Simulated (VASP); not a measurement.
Crystal: YHg.

```
Y Hg
1.0
     3.68200    0.00000    0.00000
     0.00000    3.68200    0.00000
     0.00000    0.00000    3.68200
Y Hg
1 1
Direct
  0.50000 0.50000 0.50000
  0.00000 0.00000 0.00000
```

| Quantity | Value |
| --- | --- |
| Program | VASP 6.6.1 |
| Task | relaxation of cell and atoms |
| Functional | PBE |
| Potentials or basis | VASP PAW PBE potentials, release 64 (Y_sv, Hg) |
| Cutoff | 600 eV |
| k mesh | 12 × 12 × 12 |
| Occupations | gaussian, width 0.1 eV |
| Spin | no spin polarisation |

At the start: pressure 2.6 GPa; volume 24.96 Å³/atom.

**Question.** Where does the relaxation end?

**Answer.** Over 3 steps the energy falls by 7.3 meV/atom and the volume is 25.89 Å³/atom (+3.7 %); space group Pm-3m (No. 221, to 0.05 Å).

The path:
| step | energy change (eV) | largest force (eV/Å) | pressure (GPa) | volume (Å³) |
| --- | --- | --- | --- | --- |
| 1 | 0.0000 | 0.0000 | 2.62 | 49.92 |
| 2 | -0.0096 | 0.0000 | -1.38 | 52.93 |
| 3 | -0.0147 | 0.0000 | 0.02 | 51.77 |

Final structure:
```
CELL_PARAMETERS angstrom
3.72711 0.00000 0.00000
0.00000 3.72711 0.00000
0.00000 0.00000 3.72711
ATOMIC_POSITIONS crystal
Y 0.50000 0.50000 0.50000
Hg 0.00000 0.00000 0.00000
```

The PBE cell relaxation behind this (2 atoms in its input) took 2.6 min of wall time on one MPI rank of Intel Xeon Platinum 8488C (Sapphire Rapids). The command was `mpirun -np 1 vasp_std > vasp.out`. The host was shared with other jobs.
